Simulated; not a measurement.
## What DFT gives for HgSO₄

```
CELL_PARAMETERS angstrom
4.73529 0.00000 0.00000
0.00000 4.76899 0.00000
0.00000 0.00000 6.51340
ATOMIC_POSITIONS crystal
O 0.71240 0.03930 0.00000
O 0.28760 0.53930 0.50000
S 0.67450 0.74440 0.00000
S 0.32550 0.24440 0.50000
O 0.81040 0.60610 0.17910
O 0.81040 0.60610 0.82090
O 0.18960 0.10610 0.67910
O 0.18960 0.10610 0.32090
Hg 0.17242 0.25000 0.00000
Hg 0.82758 0.75000 0.50000
O 0.37090 0.68200 0.00000
O 0.62910 0.18200 0.50000
```

Single point with r2SCAN, no spin polarisation. Cutoff 500 eV, PAW datasets, 6×6×4 Γ-centred k mesh, fermi-dirac filling (width 0.0955 eV).

Task: Metal or insulator? Give the gap.

Result: The gap is 2.26 eV, indirect (the least direct gap found is 2.73 eV). A semilocal functional usually gives too small a gap.

Task: What is the formation energy?

Result: -1.11 eV an atom against the elements' usual phases (free molecules for gases, crystals otherwise, with no correction for O₂ or N₂), so it is bound against them; other compounds may still compete. Relaxing would lower it.

Task: What is the character of the valence top and the conduction bottom?

Result: Within 0.7 eV of the edges, the states project mainly on O p (87 %) below the gap and on Hg s (67 %) and O s (16 %) above it.

Task: Where is the largest force?

Result: The largest is on S3 (and as large on other atoms): 2.98 eV/Å, components (-0.31, -2.96, 0.00). It makes 179° with the line to a nearest neighbour, O1 at 1.42 Å, pointing away from it.

Task: What does the stress say?

Result: The pressure is 8.4 GPa (compression positive), so with the atoms held at these fractions the cell would first expand; the forces are large, so a full relaxation may end otherwise. The principal stresses 5.5, 6.6, 13.1 GPa differ, so its shape would change too.

Origin: a database entry at a rescaled volume. Caveats: no spin-orbit coupling, which can shift this gap by tenths of an eV; forces this large suggest misplaced atoms in the database entry; atoms or cell far from equilibrium.

The run behind this (12 atoms in its input) took 51 s on one thread (processor not recorded). The program was a development build.
